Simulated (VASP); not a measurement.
# InTe: core levels with PBEsol

Crystal: InTe.

```
In Te
1.0
     0.00000    6.16000    6.16000
     6.16000    0.00000    6.16000
     6.16000    6.16000    0.00000
In Te
8 8
Direct
  0.00000 0.00000 0.00000
  0.00000 0.00000 0.50000
  0.00000 0.50000 0.00000
  0.00000 0.50000 0.50000
  0.50000 0.00000 0.00000
  0.50000 0.00000 0.50000
  0.50000 0.50000 0.00000
  0.50000 0.50000 0.50000
  0.25000 0.25000 0.25000
  0.25000 0.25000 0.75000
  0.25000 0.75000 0.25000
  0.25000 0.75000 0.75000
  0.75000 0.25000 0.25000
  0.75000 0.25000 0.75000
  0.75000 0.75000 0.25000
  0.75000 0.75000 0.75000
```

```json
{"Program": "VASP 6.6.1", "Task": "core levels", "Functional": "PBEsol", "Potentials or basis": "VASP PAW PBE potentials, release 64 (In, Te)", "Cutoff": "500 eV", "k mesh": "5 × 5 × 5", "Occupations": "methfessel-paxton, width 0.1 eV", "Spin": "no spin polarisation", "Further INCAR settings": "ALGO = Normal; EDIFF = 1e-06"}
```

```yaml
Pressure: 0.2 GPa
Band_gap_on_the_k_mesh: none (metal or under the smearing width)
```

Levels at points of the mesh, in eV from the Fermi level:
```csv
k point,band 32,band 33,band 34,band 35,band 36,band 37,band 38,band 39,band 40,band 41
"(0.00, 0.00, 0.00)",-1.37,-1.37,-1.37,-1.37,-1.37,1.07,1.07,1.07,1.07,1.96
```

Core levels (eV, on the scale of the bands):
```csv
atom,levels
1 In,"1s -27737.5, 2s -4144.1, 2p -3718.0, 3s -778.1, 3p -638.6, 3d -422.3, 4s -109.5, 4p -68.0, 4d -8.6"
2 In,"1s -27737.5, 2s -4144.1, 2p -3718.0, 3s -778.1, 3p -638.6, 3d -422.3, 4s -109.5, 4p -68.0, 4d -8.6"
3 In,"1s -27737.5, 2s -4144.1, 2p -3718.0, 3s -778.1, 3p -638.6, 3d -422.3, 4s -109.5, 4p -68.0, 4d -8.6"
4 In,"1s -27737.5, 2s -4144.1, 2p -3718.0, 3s -778.1, 3p -638.6, 3d -422.3, 4s -109.5, 4p -68.0, 4d -8.6"
5 In,"1s -27737.5, 2s -4144.1, 2p -3718.0, 3s -778.1, 3p -638.6, 3d -422.3, 4s -109.5, 4p -68.0, 4d -8.6"
6 In,"1s -27737.5, 2s -4144.1, 2p -3718.0, 3s -778.1, 3p -638.6, 3d -422.3, 4s -109.5, 4p -68.0, 4d -8.6"
```

Wall time 91 s on 4 MPI ranks on AMD EPYC 9R14 (Zen 4), on a shared host, peak memory 0.62 GiB a rank.

Caveat: the PAW data sets were made with another functional, which shifts forces and pressure a little. The run has no spin-orbit coupling, so splittings on Te are missing.
